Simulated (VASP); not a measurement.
Wanted: the native input for a VASP 6.6.1 run.

```yaml
Task: single point
Functional: PBE
Potentials_or_basis: VASP PAW PBE potentials, release 64 (S, Ga_d)
Cutoff: 520 eV
k_mesh: 7 × 5 × 1
Occupations: gaussian, width 0.05 eV
Spin: no spin polarisation
Dipole_correction: yes
Further_INCAR_settings: ALGO = Fast; EDIFF = 1e-06; NBANDS = 34
```

The structure of GaS2 lies in POSCAR:

```
GaS2
1.0
    3.7141565524      0.0000000000      0.0000000000
    0.0000000000      5.4557851820      0.0000000000
    0.0000000000      0.0000000000     20.6355392632
S Ga
4 2
Direct
    0.5000000000      0.7426921812      0.3639554907
    0.0000000000      0.2440032601      0.4507895856
    0.5000000000      0.7440187979      0.5492076466
    0.0000000000      0.2427091385      0.6360455454
    0.5000000000      0.5121178503      0.4521153550
    0.0000000000      0.0121405078      0.5478863766
```

The cell isn't the ideal one: (0 1 0) slab, atoms relaxed.

The input as run:

INCAR

```
SYSTEM = GaS2
PREC = Accurate ; ENCUT = 520
EDIFF = 1E-6 ; ISMEAR = 0
SIGMA = 0.05 ; LREAL = .False.
LASPH = .True. ; NELM = 100
ALGO = Fast ; ISIF = 2
LWAVE = .False. ; LCHARG = .True.
LDIPOL = .True. ; IDIPOL = 3
DIPOL = 0.5 0.5 0.500 ; GGA = PE
LELF = .True. ; LVHAR = .True.
LVACPOTAV = .True. ; NBANDS = 34
```

KPOINTS

```
Automatic mesh
0
Gamma
  7 5 1
  0 0 0
```

Potentials or basis: VASP PAW PBE potentials, release 64 (S, Ga_d).

Run with:

```sh
$ cat potpaw_PBE.64/S/POTCAR potpaw_PBE.64/Ga_d/POTCAR > POTCAR
$ mpirun -np 1 vasp_std > vasp.out
```

Results of the run:

```
Largest force                   : 0.042 eV/Å
Band gap on the k mesh          : none (metal or under the smearing width)
Work function of the upper face : 6.92 eV
Work function of the lower face : 6.92 eV
```

It took 2.9 min on 1 thread of Intel(R) Xeon(R) 6975P-C (Granite Rapids) (shared host), peak memory 0.5 GiB.
